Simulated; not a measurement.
# NaMgF3: the cell at several levels of theory

An exercise on one series of results from a longer session: the logs are not shown, and one member is left open.

Program: an electronic-structure code. PAW datasets, plane waves, zero pressure. Spin-unpolarised throughout; all numbers are computed.

### The structure to begin with

It is cubic, Pm-3m (No. 221); conventional cell a = 3.951 Å, 12.33 Å³ an atom. Near Na stand 12 F at 2.79 Å; near Mg stand 6 F at 1.98 Å; near F stand 2 Mg at 1.98 Å and 4 Na at 2.79 Å.

The structure in full:

Space group Pm-3m (No. 221). a = 3.951 Å, b = 3.951 Å, c = 3.951 Å, α = 90.00°, β = 90.00°, γ = 90.00°
```json
{"atom": "Na", "site": "1a", "symmetry": "m-3m", "x": "0.0000", "y": "0.0000", "z": "0.0000"}
{"atom": "Mg", "site": "1b", "symmetry": "m-3m", "x": "0.5000", "y": "0.5000", "z": "0.5000"}
{"atom": "F", "site": "3c", "symmetry": "4/mm.m", "x": "0.5000", "y": "0.5000", "z": "0.0000"}
```

The first run:

input.yaml

```yaml
crystal:
  lattice:
    - [3.950839, 0.0, 0.0]
    - [0.0, 3.950839, 0.0]
    - [0.0, 0.0, 3.950839]
  atoms:
    - { symbol: Na, position: [0.0, 0.0, 0.0] }
    - { symbol: Mg, position: [0.5, 0.5, 0.5] }
    - { symbol: F, position: [0.5, 0.5, 0.0] }
    - { symbol: F, position: [0.5, 0.0, 0.5] }
    - { symbol: F, position: [0.0, 0.5, 0.5] }
kpoints:
  mp_grid: { grid: [6, 6, 6] }
hamiltonian:
  xc: pbe
scf:
  occupations: { method: fermi_dirac, width: 0.02 }
relax:
  f_tol: 0.005
  cell: {}
```

Command:

```
dft run input.yaml --threads 2 --pin off --max-ram 29491MiB --backend cpu --events-out ev --progress --plain --runs-dir out
```

Steps of the session up to this table: PBE: cell and atoms; Relaxing with r2SCAN; PBEsol: cell and atoms; Relaxation with LDA.

One of the session's tables, all rows but one given; the rest of the session is left out.

| level | a (Å) | volume (Å³/atom) |
| --- | --- | --- |
| PBE | 3.955 | 12.370 |
| r2SCAN | 3.887 | 11.744 |
| PBEsol | ? | ? |
| LDA | 3.831 | 11.242 |

Q: Estimate the row for PBEsol from the others.

As computed: a (Å): 3.907; volume (Å³/atom): 11.931. In the column «a (Å)» it lies between r2SCAN (3.887) and PBE (3.955).

In words: The first relaxation changed the volume by +0.3 % from the start. The volume runs from LDA (least) to PBE (most), a spread of 10.0 %, or 3.2 % in length if all axes shared it alike.

Wall times with 5 atoms in the input: PBE relaxation, 3.3 s; LDA relaxation, 5.5 s; PBEsol relaxation, 5.7 s; r2SCAN relaxation, 8.9 s. They ran on 2 threads of AMD EPYC 7R13 (Zen 3). The times give a sense of scale, and aren't a controlled comparison. The hosts were shared, so the times are rough. The program was a development build.
